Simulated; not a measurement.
**SrAlSiH (P3m1), an elastic constant from a strain scan**

Method: DFT PBE, scalar-relativistic, plane waves, PAW. Cutoff 420 eV, Γ-centred 9×9×6 k-points, Gaussian smearing of 0.05 eV. No spin polarisation. Energies are free energies at this smearing, counted from the undisturbed cell; pressure is positive in compression.

The undisturbed cell (as given, not relaxed at this level; it stands at 0.0 GPa, and it needn't be the usual structure):

```
Sr Al Si H
1.0
     4.22939    0.00000    0.00000
    -2.11470    3.66276    0.00000
     0.00000    0.00000    4.96478
Sr Al Si H
1 1 1 1
Direct
  0.00000 0.00000 0.00018
  0.66667 0.33333 0.46043
  0.33333 0.66667 0.55473
  0.66667 0.33333 0.10765
```

The cell is strained by ε times the Voigt pattern (0, 1, 0, 0, 0, 0) (xx, yy, zz, yz, xz, xy; engineering shear) with fractional coordinates fixed. The cell holds 4 atoms in V0 = 76.91 Å³. The stress column is τ = (1/V0) dE/dε, got from the stress tensor σ (compression positive) at each point as −det(1 + εP) σ : P(1 + εP)⁻¹, with P the pattern as a tensor.

```csv
ε,ΔE (meV/atom),τ (GPa)
-0.0200,?,?
-0.0100,0.927,-1.556
0.0000,0.000,-0.004
0.0050,0.221,0.730
0.0150,1.938,2.115
```

**Question.** Which combination of elastic constants does this scan measure, and how large is it?

**Answer.** For small ε, τ = τ0 + Kε with K = pᵀCp, which for this pattern is C22 in the Cartesian frame shown. The parabola through τ at ε = -0.0100, 0 and 0.0050 has slope K = 150 GPa at zero. The energies per cell, E = NΔE, of the same two points give K = 2[E(ε₊)/ε₊ − E(ε₋)/ε₋]/[(ε₊ − ε₋)V0] = 152 GPa, in agreement. These are clamped-ion values.

**Question.** Predict the withheld row at ε = -0.0200 from the harmonic law, and compare.

**Answer.** ΔE = V0(τ0 ε + Kε²/2)/N = 3.599 meV/atom and τ = -2.99 GPa. The calculation gives 3.783 meV/atom and -3.23 GPa: the energy lies 5 % above the harmonic value, as bonds stiffen under compression.

Forces appear on the atoms along this scan, and letting them relax would lower the energy and soften the response.

Run times: 5 of the runs behind this (PBE single point; inputs of 4 atoms) needed 7.6 to 19 s of wall time each (median 16 s), on one thread (processor not recorded). The program was a development build.
